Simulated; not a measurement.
CaZn2Sb2: strain energy, fitted

CaZn2Sb2, P-3m1, a = 4.411 Å, c = 7.343 Å. The structure is a COD entry; whether it is the stable form wasn't checked. The program: PBEsol, PAW, 420 eV, Γ-centred 12×12×6 mesh on 5 atoms, Gaussian smearing 0.10 eV; no spin polarisation. Series: biaxial strain in the a-b plane, c and atoms relaxed; x is the strain in per cent. y is the free energy over the unstrained cell, V0 = 24.746 Å³/atom.

| x (%) | y (meV/atom) |
| --- | --- |
| -3.0 | ? |
| -2.0 | 7.04 |
| -1.0 | 1.70 |
| 0.0 | 0.00 |
| 1.0 | 1.61 |
| 2.0 | 6.42 |
| 3.0 | 14.10 |

Fit y = c2 x² + c3 x³ to the other rows, turn c2 into a modulus, and predict the missing energy.

Least squares on the rows shown. y = 1.6815 x² − 0.038363 x³. In eV per unit strain² c2 is 16.82; M is the biaxial modulus (E = M V0 ε²): 16.82 × 160.2 / (24.746) = 109 GPa. At x = -3.0 the fit asked for gives 16.17 meV/atom. The run gave 16.39 meV/atom, so the fit is 0.22 meV/atom too low, 1.3 % of the span of the series, against an rms of 0.02 meV/atom on the fitted rows. The row lies outside the fitted range. With a term in x⁴ added, a fit to the same known rows predicts 16.23 meV/atom, which recovers part of the miss; the known rows don't hold the rest.

Wall times with 5 atoms in the input, where recorded: PBEsol single point, 30 s on one thread of Arm Neoverse V1; PBEsol cell relaxation (6 runs), 87 s to 1.8 min each on one thread of virtual AMD Turin (Zen 5). Each time covers all that its run computed. The hosts were shared with other jobs. The program was a development build.
